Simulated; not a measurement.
Crystal: MoPt.

```xyz
2
Lattice="2.8215 0.0000 0.0000 -1.4107 2.4435 0.0000 0.0000 0.0000 4.5271" Properties=species:S:1:pos:R:3 pbc="T T T"
Pt    0.0000    1.6290    2.2635
Mo    1.4107    0.8145    0.0000
```

The cell comes from a database or a generator and needn't be the stable form of this composition.

```yaml
Program: an electronic-structure code
Task: relaxation of cell and atoms
Functional: revPBE
Dispersion: D3(BJ)
Potentials_or_basis: built-in PAW
Cutoff: "420 eV (not typed: the program's choice for these potentials)"
k_mesh: 11 × 11 × 6
Occupations: fermi-dirac, width 0.05 eV
Spin: no spin polarisation
```

At the start: volume 15.61 Å³/atom.

How do energy, volume and symmetry change on relaxing?

It ends after 5 steps and the volume is 14.79 Å³/atom (-5.2 %); space group P-6m2 (No. 187, to 0.05 Å).

Step by step:
| step | energy change (eV) | largest force (eV/Å) | volume (Å³) |
| --- | --- | --- | --- |
| 1 | 0.0000 | 0.0000 | 31.21 |
| 2 | -0.0746 | 0.0000 | 29.83 |
| 3 | -0.0767 | 0.0000 | 29.58 |
| 4 | -0.0767 | 0.0000 | 29.58 |
| 5 | -0.0759 | 0.0000 | 29.58 |

Final structure:
```
Pt Mo
1.0
     2.76466    0.00000    0.00000
    -1.38233    2.39427    0.00000
     0.00000    0.00000    4.46849
Pt Mo
1 1
Cartesian
  0.0000 1.5962 2.2342
  1.3823 0.7981 0.0000
```

Caveat: the plane-wave basis is chosen anew once the cell has moved, so the energies of steps on either side of that aren't comparable; pairwise dispersion overbinds metals, which lowers pressure and volume; the PAW data sets come from PBE, with cores solved anew for the run's functional, which leaves a small shift of forces and pressure.

Timing: the revPBE+D3(BJ) cell relaxation behind this (2 atoms in its input) took 21 s of wall time on 2 threads of Intel Xeon at 2.5 GHz (Skylake/Cascade Lake), with a peak memory of 0.39 GiB. Command: `dft run input.yaml --threads 2 --pin off --max-ram 5632MiB --backend cpu --events-out ev --progress --plain --runs-dir out`. The host was shared, so the time is rough. The program was a development build.
